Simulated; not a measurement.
**CuCl: which shells make which states**

```
CELL_PARAMETERS angstrom
1.90530 1.10002 3.05433
-1.90530 1.10002 3.05433
0.00000 -2.20005 3.05433
ATOMIC_POSITIONS crystal
Cu 0.01131 0.01131 0.01131
Cl 0.75569 0.75569 0.75569
```

Atom numbers follow the list: Cu1, Cl2.

Structure from Materials Project entry mp-22914 (possibly hypothetical), not relaxed further.

Level of theory: DFT, r2SCAN, all-electron LAPW, scalar-relativistic.

Settings: a Γ-centred 10×10×10 k mesh, Fermi–Dirac smearing of 0.03 eV, basis error target 1 meV/atom, no spin polarisation.

Weights are projections on a minimal set of Löwdin-orthogonalised atomic shells, summed over atoms of an element; the rest lies outside that basis, and weights on diffuse cation s shells are inflated where empty shells are missing from it. Energies are in eV from the valence-band top.

Points: Γ (0.000, 0.000, 0.000), S0 (0.377, -0.377, 0.000).

```tsv
state	character
Γ, -5.39 eV (×2)	Cl 3p 73 %, Cu 3d 27 %
Γ, -5.22 eV	Cl 3p 73 %, Cu 3d 27 %
Γ, -1.60 eV (×2)	?
Γ, -0.07 eV	Cu 3d 72 %, Cl 3p 27 %
Γ, 0.00 eV (×2)	Cu 3d 73 %, Cl 3p 27 %
S0, -6.70 eV	Cl 3p 79 %, Cu 4s 16 %, Cu 3d 5 %
S0, -6.07 eV	?
S0, -5.34 eV	?
S0, -1.85 eV	?
S0, -1.52 eV	Cu 3d 99 %
S0, -1.45 eV	Cu 3d 94 %
S0, -1.11 eV	Cu 3d 94 %
S0, -0.96 eV	Cu 3d 89 %, Cl 3p 10 %
```

**Question.** Give the missing entry: row "S0, -6.07 eV", column "character".

**Answer.** Cl 3p 92 %.

**Question.** What belongs in the row "S0, -5.34 eV", column "character"?

**Answer.** Cl 3p 88 %, Cu 3d 11 %.

**Question.** Give the missing entry: row "S0, -1.85 eV", column "character".

**Answer.** Cu 3d 97 %.

**Question.** Fill in "character" for the row "Γ, -1.60 eV (×2)".

**Answer.** Cu 3d 100 %.

Run time: the run behind this (2 atoms in its input) needed 60 s on one thread (processor not recorded). The command was `dft run input.yaml --threads 1 --pin off --max-ram 2048MiB --backend cpu --events-out ev --progress --plain --runs-dir out`. The program was a development build.
